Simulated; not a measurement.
# Convergence of TiSi with the half-step-shifted k-point mesh

Computed with DFT r2SCAN, scalar-relativistic, plane waves, PAW.

```yaml
crystal:
  lattice:
    - [3.79895, 0.00000, 0.00000]
    - [0.00000, 1.80670, 2.13948]
    - [0.00000, -1.80670, 2.13948]
  atoms:
    - { symbol: Ti, position: [0.00000, 0.04484, 0.04484] }
    - { symbol: Si, position: [0.50000, 0.55666, 0.55666] }
```

```json
{"plane-wave cutoff": "500 eV", "occupation rule": "Gaussian smearing, 0.1 eV", "spin treatment": "unpolarised"}
```

The atoms are held and the half-step-shifted k-point mesh is swept. Energies are extrapolated to zero smearing and count from the reference run, 12×16×16 Γ-centred mesh, Gaussian smearing 0.1 eV. The cell isn't necessarily relaxed at this level. Pressure is positive in compression.

```json
{"shifted mesh": "8×10×10", "ΔE (meV/atom)": "0.66", "P (GPa)": "-1.97", "largest change of a force component (eV/Å)": "0.004", "irreducible points": "120"}
{"shifted mesh": "10×12×12", "ΔE (meV/atom)": "-1.13", "P (GPa)": "-1.95", "largest change of a force component (eV/Å)": "0.000", "irreducible points": "210"}
{"shifted mesh": "10×14×14", "ΔE (meV/atom)": "-0.24", "P (GPa)": "-2.02", "largest change of a force component (eV/Å)": "0.000", "irreducible points": "280"}
```

Cost: 3 runs of about 0.65 core-minutes in all, on Oxide Virtual Turin-like Processor (Zen 5) (shared hosts).